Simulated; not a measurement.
The calculation used DFT PBE, scalar-relativistic, plane waves, PAW, and for the lanthanide a 4f-in-core norm-conserving potential. Settings: cutoff 690 eV, Γ-centred meshes spaced at most about 0.3 Å⁻¹, and about 0.25 Å⁻¹ or finer for metals (2π included), Gaussian smearing. No spin polarisation.

Each guess is relaxed in cell and atoms at zero pressure, on a coarse mesh first where it starts far from rest and then on a converged one. The steps can't lower the symmetry of the start, but it can rise. Energies are static (0 K, no zero-point motion).

This guess for HoTe₃ isn't its lowest structure:

```cif
data_structure
_symmetry_space_group_name_H-M 'Pm-3m'
_symmetry_Int_Tables_number 221
_cell_length_a 5.0197
_cell_length_b 5.0197
_cell_length_c 5.0197
_cell_angle_alpha 90.000
_cell_angle_beta 90.000
_cell_angle_gamma 90.000
_cell_volume 126.48
loop_
_atom_site_label
_atom_site_type_symbol
_atom_site_symmetry_multiplicity
_atom_site_Wyckoff_symbol
_atom_site_fract_x
_atom_site_fract_y
_atom_site_fract_z
_atom_site_occupancy
Ho1 Ho 1 a 0.00000 0.00000 0.00000 1
Te1 Te 3 c 0.50000 0.50000 0.00000 1
```

**Question.** Where does the relaxation end?

**Answer.** Pm-3m at 31.6 Å³/atom → Pm-3m (Cu3Au (L1_2) type) at 28.7 Å³/atom. Conventional cell: a = 4.858 Å. Ho is surrounded by 12 Te at 3.43 Å; Te has 4 Ho at 3.43 Å and 8 Te at 3.43 Å.

Space group Pm-3m (No. 221). a = 4.858 Å, b = 4.858 Å, c = 4.858 Å, α = 90.00°, β = 90.00°, γ = 90.00°
```
atom  site  symmetry       x       y       z
  Ho    1a      m-3m  0.0000  0.0000  0.0000
  Te    3c    4/mm.m  0.5000  0.5000  0.0000
```

**Question.** How far does this end lie above the lowest form of HoTe₃ relaxed in the same way, and what is that form?

**Answer.** It lies 0.56 eV/atom above the lowest of the 5 forms computed, a structure that the Crystallography Open Database (COD) lists. Space group Cmcm (No. 63), orthorhombic, a = 4.327 Å, b = 26.709 Å, c = 4.331 Å. Around Ho lie 9 Te at 3.18–3.30 Å; Te on its first site is surrounded by 5 Ho at 3.18–3.20 Å; Te on its second site has 4 Te at 3.06 Å and 2 Ho at 3.30 Å; Te on its third site has 4 Te at 3.06 Å and 2 Ho at 3.30 Å. That form has 31.3 Å³/atom and no gap on its mesh, nor has the guess's end. Counting Te atoms around Ho (those within 1.25 times the shortest such distance or 1.15 times the sum of covalent radii, 1.27 where that leaves under three), the guess's end has Ho 12 and the lowest form has Ho 9.

Weakly bound directions are ill-defined at this level, which has no dispersion term (Cmcm), and this can change margins and order among such cells. These runs have no spin–orbit coupling, which can matter for Te. In Pm-3m an odd number of valence electrons (the lanthanide is held trivalent, its 4f shell in the core) allows no gap without spin; another valence of the lanthanide, a larger cell or a magnetic state could open one. Some candidate types were left out of the draw beforehand, so a known form may be missing.

The lanthanide is trivalent by construction, without f bands, f moments or other valences.
